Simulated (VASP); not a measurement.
# CdTe in VASP: notebook, part 2 of 3

VASP 6.6.1. Earlier steps stand in the parts before.

### Step 3. Single point, HSE06 (shear xy strain -4.8%)

Input file POSCAR:

```
CdTe
1.0
   -0.0793736101      3.2799012452      3.2799012452
    3.2799012452     -0.0793736101      3.2799012452
    3.2005276351      3.2005276351      0.0000000000
Cd Te
1 1
Direct
   -0.0047654386     -0.0047654386      0.0047654386
    0.2547654386      0.2547654386      0.2452345614
```

Input file INCAR.step1:

```
PREC = Accurate
ENCUT = 520
EDIFF = 1E-5
ISMEAR = 0
SIGMA = 0.01
LREAL = F
LASPH = T
NELM = 60
ALGO = Normal
ISIF = 2
LWAVE = T
LCHARG = F
NBANDS = 16
GGA = PE
```

Input file INCAR.step2:

```
PREC = Accurate
ENCUT = 520
EDIFF = 1E-6
ISMEAR = 0
SIGMA = 0.01
LREAL = F
LASPH = T
NELM = 60
ALGO = Normal
ISIF = 2
LWAVE = F
LCHARG = F
GGA = PE
LHFCALC = T
HFSCREEN = 0.2079
PRECFOCK = Normal
NBANDS = 16
ISTART = 1
```

Input file KPOINTS:

```
regular mesh
0
Gamma
  4 4 4
```

Potentials or basis: VASP PAW PBE potentials, release 64 (Cd, Te).

Run with:

```bash
> cat potpaw_PBE.64/Cd/POTCAR potpaw_PBE.64/Te/POTCAR > POTCAR
> cp INCAR.step1 INCAR
> mpirun -np 1 vasp_std > vasp.out
> cp INCAR.step2 INCAR
> mpirun -np 1 vasp_std > vasp.out
```

OUTCAR:

```text
PREC = Accurate
   ENCUT = 520
   EDIFF = 1E-6
   ISMEAR = 0
   LREAL = F
   LASPH = T
   NELM = 60
   ISIF = 2
   GGA = PE
   LHFCALC = T
   HFSCREEN = 0.2079
   PRECFOCK = Normal
   ISTART = 1

 ion  position               nearest neighbor table
   1  0.995  0.995  0.005-   2 2.83   2 2.83   2 2.85   2 2.85
   2  0.255  0.255  0.245-   1 2.83   1 2.83   1 2.85   1 2.85

  LATTYP: Found a body centered orthorhombic cell.
 ALAT       =     4.5262295883
 B/A-ratio  =     1.0496003279
 C/A-ratio  =     1.4492862906

  Lattice vectors:

 A1 = (   0.0793736101,  -3.2799012452,  -3.2799012452)
 A2 = (  -0.0793736101,   3.2799012452,  -3.2799012452)
 A3 = (   3.2799012452,  -0.0793736101,   3.2799012452)

Analysis of symmetry for initial positions (statically):
=====================================================================
 Subroutine PRICEL returns:
 Original cell was already a primitive cell.

 Routine SETGRP: Setting up the symmetry group for a
 body centered orthorhombic supercell.

 Subroutine GETGRP returns: Found  4 space group operations
 (whereof  4 operations were pure point group operations)
 out of a pool of  8 trial point group operations.

The static configuration has the point symmetry C_2v.

Analysis of symmetry for dynamics (positions and initial velocities):
=====================================================================
 Subroutine PRICEL returns:
 Original cell was already a primitive cell.

 Routine SETGRP: Setting up the symmetry group for a
 body centered orthorhombic supercell.

 Subroutine GETGRP returns: Found  4 space group operations
 (whereof  4 operations were pure point group operations)
 out of a pool of  8 trial point group operations.

The dynamic configuration has the point symmetry C_2v.

 Subroutine INISYM returns: Found  4 space group operations
 (whereof  4 operations are pure point group operations),
 and found     1 'primitive' translations

----------------------------------------------------------------------------------------

                                     Primitive cell

  volume of cell :      70.5274

  direct lattice vectors                    reciprocal lattice vectors
    -0.079373610  3.279901245  3.279901245    -0.148841646  0.148841646  0.152443614
     3.279901245 -0.079373610  3.279901245     0.148841646 -0.148841646  0.152443614
     3.200527635  3.200527635  0.000000000     0.156224241  0.156224241 -0.152443614

  length of vectors
     4.639159894  4.639159894  4.526229588     0.259897532  0.259897532  0.268423327

  position of ions in fractional coordinates (direct lattice)
     0.995234561  0.995234561  0.004765439
     0.254765439  0.254765439  0.245234561

  ion indices of the primitive-cell ions
   primitive index   ion index
                 1           1
                 2           2

----------------------------------------------------------------------------------------
[... 27 lines left out ...]
  0.000000  0.000000  0.000000      1.000000
  0.250000  0.000000  0.000000      4.000000
  0.500000  0.000000  0.000000      2.000000
  0.250000  0.250000  0.000000      2.000000
  0.500000  0.250000  0.000000      4.000000
 -0.250000  0.250000  0.000000      2.000000
[... 10 lines left out ...]
  0.250000  0.250000  0.500000      2.000000
 -0.250000  0.250000  0.500000      2.000000
   k-points           NKPTS =     18   k-points in BZ     NKDIM =     64   number of bands    NBANDS=     16
   number of dos      NEDOS =    301   number of ions     NIONS =      2
   total plane-waves  NPLWV =  46656
   dimension x,y,z NGX =    36 NGY =   36 NGZ =   36
   dimension x,y,z NGXF=    72 NGYF=   72 NGZF=   72
   ions per type =               1   1
   NGX,Y,Z   is equivalent  to a cutoff of  12.90, 12.90, 13.22 a.u.
   NGXF,Y,Z  is equivalent  to a cutoff of  25.80, 25.80, 26.45 a.u.
 SYSTEM =  unknown system
   PREC   = accura    normal or accurate (medium, high low for compatibility)
   ISTART =      1    job   : 0-new  1-cont  2-samecut
   ICHARG =      0    charge: 1-file 2-atom 10-const
   ISPIN  =      1    spin polarized calculation?
   LNONCOLLINEAR =      F non collinear calculations
   LSORBIT =      F    spin-orbit coupling
   LASPH  =      T    aspherical Exc in radial PAW
   ENCUT  =  520.0 eV  38.22 Ry    6.18 a.u.   8.63  8.63  8.42*2*pi/ulx,y,z
   NELM   =     60;   NELMIN=  2; NELMDL=  0     # of ELM steps
   EDIFF  = 0.1E-05   stopping-criterion for ELM
   LREAL  =      F    real-space projection
   EDIFFG = 0.1E-04   stopping-criterion for IOM
   NSW    =      0    number of steps for IOM
   IBRION =     -1    ionic relax: 0-MD 1-quasi-New 2-CG
   NFREE  =      0    steps in history (QN), initial steepest desc. (CG)
   ISIF   =      2    stress and relaxation
   ISYM   =      3    0-nonsym 1-usesym 2-fastsym
   POTIM  = 0.5000    time-step for ionic-motion
   TEBEG  =    0.0;   TEEND  =   0.0 temperature during run
   PSTRESS=    0.0 pullay stress
   NELECT =      18.0000    total number of electrons
   NUPDOWN=      -1.0000    fix difference up-down
   EMIN   =  10.00;   EMAX   =-10.00  energy-range for DOS
   EFERMI =   0.00;   METHOD = LEGACY
   ISMEAR =     0;   SIGMA  =   0.01  broadening in eV -4-tet -1-fermi 0-gaus
   EFERMI_NEDOS =   21; number of points for ismear=-14 and -15
   IALGO  =     38    algorithm
   IMIX   =      1    mixing-type and parameters
     AMIX     =   0.40;   BMIX     =  1.00
     AMIX_MAG =   1.60;   BMIX_MAG =  1.00
  volume/ion in A,a.u.               =      35.26       237.97
  Fermi-wavevector in a.u.,A,eV,Ry     =   1.038436  1.962359 14.671831  1.078349
  Thomas-Fermi vector in A             =   2.172920
   LORBIT       =      0    0 simple, 1 ext, 2 COOP (PROOUT), +10 PAW based schemes
   GGA     = PE    functional components
   LHFCALC =     T    Hartree Fock is set to
   PRECFOCK=normal    Normal, Fast or Accurate (Low or Medium for compatibility)
   ENCUT4O =  -1.0   cutoff for four orbital integrals eV
   NKREDX  =     1    reduce k-point grid by
   NKREDY  =     1    reduce k-point grid by
   NKREDZ  =     1    reduce k-point grid by
   AEXX    =    0.2500 exact exchange contribution
   HFSCREEN=    0.2079 screening length (either q_TF or 0.3 A-1)
   HFSCREENC=   0.2079 screening length for correlation (either q_TF or 0.3 A-1)
   ENCUTFOCK=  -1.0 apply spherical cutoff to Coloumb kernel
   IVDW    =     0    specifies the selected vdW correction
   LEPSILON=     F    determine dielectric tensor
   LRPA    =     F    only Hartree local field effects (RPA)
 non-spin polarized calculation
 Gauss-broadening in eV      SIGMA  =   0.01
  energy-cutoff  :      520.00
  volume of cell :       70.53
 maximum number of plane-waves:      1924
 NGX is ok and might be reduce to    36
  NGX = 28; NGY = 28; NGZ = 28

 number of electron      18.0000001 magnetization

 Free energy of the ion-electron system (eV)
  ---------------------------------------------------
  ext. energy  EPLUGINS =         0.00000000
  ---------------------------------------------------
  free energy    TOTEN  =        -5.98347129 eV

  energy without entropy =       -5.98347129  energy(sigma->0) =       -5.98347129

 E-fermi :   1.7291     XC(G=0):  -7.0371

 val. band max:        1.6660758508   @ k =   0.0000   0.0000   0.0000
 cond. band min:       2.9620127063   @ k =   0.0000   0.0000   0.0000
 fundamental gap:      1.2959368555
 Fermi energy:         1.7291319650

 k-point     1 :       0.0000    0.0000    0.0000
  band No.  band energies     occupation
      1     -10.3791      2.00000
      2      -7.9618      2.00000
      3      -7.9611      2.00000
      4      -7.9579      2.00000
      5      -7.7255      2.00000
      6      -7.7239      2.00000
[... 319 lines left out ...]
      3      -7.8446      2.00000
      4      -7.7516      2.00000
      5      -7.7222      2.00000
      6      -7.0644      2.00000
[... 8 lines left out ...]
     15      13.2275      0.00000
     16      13.9351      0.00000

------------------------ aborting loop because EDIFF is reached ----------------------------------------

  FORCE on cell =-STRESS in cart. coord.  units (eV):
  Direction    XX          YY          ZZ          XY          YZ          ZX
  --------------------------------------------------------------------------------------
  -------------------------------------------------------------------------------------
  Total        0.0941712      0.0941712      0.0823731      0.4269409      0.0000000      0.0000000
  in kB        2.1392967      2.1392967      1.8712770      9.6988550      0.0000000      0.0000000
  external PRESSURE =       2.0499568 kB  Pullay stress =       0.0000000 kB

 VOLUME and BASIS-vectors are now :
 -----------------------------------------------------------------------------
  energy-cutoff  :      520.00
  volume of cell :       70.53
      direct lattice vectors                 reciprocal lattice vectors
    -0.079373610  3.279901245  3.279901245    -0.148841646  0.148841646  0.152443614
     3.279901245 -0.079373610  3.279901245     0.148841646 -0.148841646  0.152443614
     3.200527635  3.200527635  0.000000000     0.156224241  0.156224241 -0.152443614

 POSITION                                       TOTAL-FORCE (eV/Angst)
 -----------------------------------------------------------------------------------
      3.20053      3.20053      6.52854         0.000000      0.000000      0.009496
      1.60026      1.60026      1.67121        -0.000000     -0.000000     -0.009496
 -----------------------------------------------------------------------------------
    total drift:                               -0.000001     -0.000001      0.000275

  FREE ENERGIE OF THE ION-ELECTRON SYSTEM (eV)
  ---------------------------------------------------
  free  energy   TOTEN  =        -5.9834712933 eV

  energy  without entropy=       -5.9834712933  energy(sigma->0) =       -5.98347129
```

OSZICAR.step1:

```text
N       E                     dE             d eps       ncg     rms          rms(c)
DAV:   1     0.103461953511E+03    0.10346E+03   -0.83405E+03   576   0.985E+02
DAV:   2    -0.129938539701E+01   -0.10476E+03   -0.99972E+02   688   0.238E+02
DAV:   3    -0.494984474244E+01   -0.36505E+01   -0.36459E+01   696   0.466E+01
DAV:   4    -0.498489389865E+01   -0.35049E-01   -0.35048E-01   904   0.389E+00
DAV:   5    -0.498498096270E+01   -0.87064E-04   -0.87064E-04   744   0.179E-01    0.517E+00
DAV:   6    -0.475182001552E+01    0.23316E+00   -0.38949E-01   704   0.723E+00    0.431E+00
DAV:   7    -0.473442432499E+01    0.17396E-01   -0.11400E-01   704   0.215E+00    0.169E+00
DAV:   8    -0.473559994225E+01   -0.11756E-02   -0.11185E-02   712   0.117E+00    0.481E-01
DAV:   9    -0.473602143935E+01   -0.42150E-03   -0.10107E-03   680   0.320E-01    0.108E-01
DAV:  10    -0.473609648902E+01   -0.75050E-04   -0.12326E-04   744   0.104E-01    0.567E-02
DAV:  11    -0.473614565437E+01   -0.49165E-04   -0.93060E-05   680   0.583E-02    0.376E-02
DAV:  12    -0.473614454950E+01    0.11049E-05   -0.33626E-06   592   0.143E-02
   1 F= -.47361445E+01 E0= -.47361445E+01  d E =-.268908E-39
```

Wall time 12 min (1 thread of Intel Xeon Platinum 8559C (Emerald Rapids), shared host); peak memory 0.33 GiB.

Results:

* Free energy: -5.9835 eV
* Pressure: 0.2 GPa
* Largest force: 0.009 eV/Å
* Band gap on the k mesh: 1.30 eV, direct

Forces in eV/Å, atoms in the order of the input:
```
Cd   0.000  0.000  0.009
Te   0.000  0.000 -0.009
```

Stress tensor (GPa, compression positive):
```
0.21 0.97 0.00
0.97 0.21 0.00
0.00 0.00 0.19
```

Caveat: the k points lie up to 0.42 Å⁻¹ apart; the cell differs from its parent crystal (shear xy strain -4.8%); the PAW data sets were made with another functional, which shifts forces and pressure a little; spin-orbit coupling is left out, which moves the levels of the heavy elements.

### Step 4. Single point, PBE

This run uses another cell than the first one, of 35.28 Å³/atom, 0.994 times its volume.

Input file INCAR:

```
SYSTEM = CdTe
PREC = Accurate ; ENCUT = 500
EDIFF = 1E-6 ; ISMEAR = 0
SIGMA = 0.01 ; LREAL = .False.
LASPH = .True. ; NELM = 120
ALGO = Normal ; ISIF = 2
LWAVE = .False. ; LCHARG = .True.
GGA = PE ; LELF = .True.
LVHAR = .True. ; NBANDS = 16
GGA_COMPAT = .False.
```

Input file KPOINTS:

```
regular mesh
0
Gamma
  4 4 4
  0 0 0
```

Input file POSCAR:

```
CdTe
1.0
    0.0000000000      3.2799012452      3.2799012452
    3.2799012452      0.0000000000      3.2799012452
    3.2799012452      3.2799012452      0.0000000000
Cd Te
1 1
Direct
    0.0000000000      0.0000000000      0.0000000000
    0.2500000000      0.2500000000      0.2500000000
```

Run with:

```bash
> cat potpaw_PBE.64/Cd/POTCAR potpaw_PBE.64/Te/POTCAR > POTCAR
> mpirun -np 1 vasp_std > vasp.out
```

Run time: 7.7 s. Hardware: 1 thread of Intel Xeon 6975P-C (Granite Rapids), shared host; peak memory 0.19 GiB.

It converged, with:

```
Free energy            : -4.7459 eV
Pressure               : 1.3 GPa
Band gap on the k mesh : 0.65 eV, direct
```

Levels at points of the mesh, in eV from the valence-band top:
```
           k point  band 6  band 7  band 8  band 9  band 10  band 11  band 12  band 13
(0.00, 0.00, 0.00)   -7.97    0.00    0.00    0.00     0.65     4.61     4.61     4.61
(0.50, 0.00, 0.00)   -7.64   -4.23   -0.73   -0.73     1.77     5.18     5.18     7.04
(0.50, 0.50, 0.00)   -7.51   -4.15   -1.75   -1.75     2.66     2.67     8.65     8.93
```

Caveat: spin-orbit coupling is left out, which moves the levels of the heavy elements.

(Continued in part 3 of 3.)
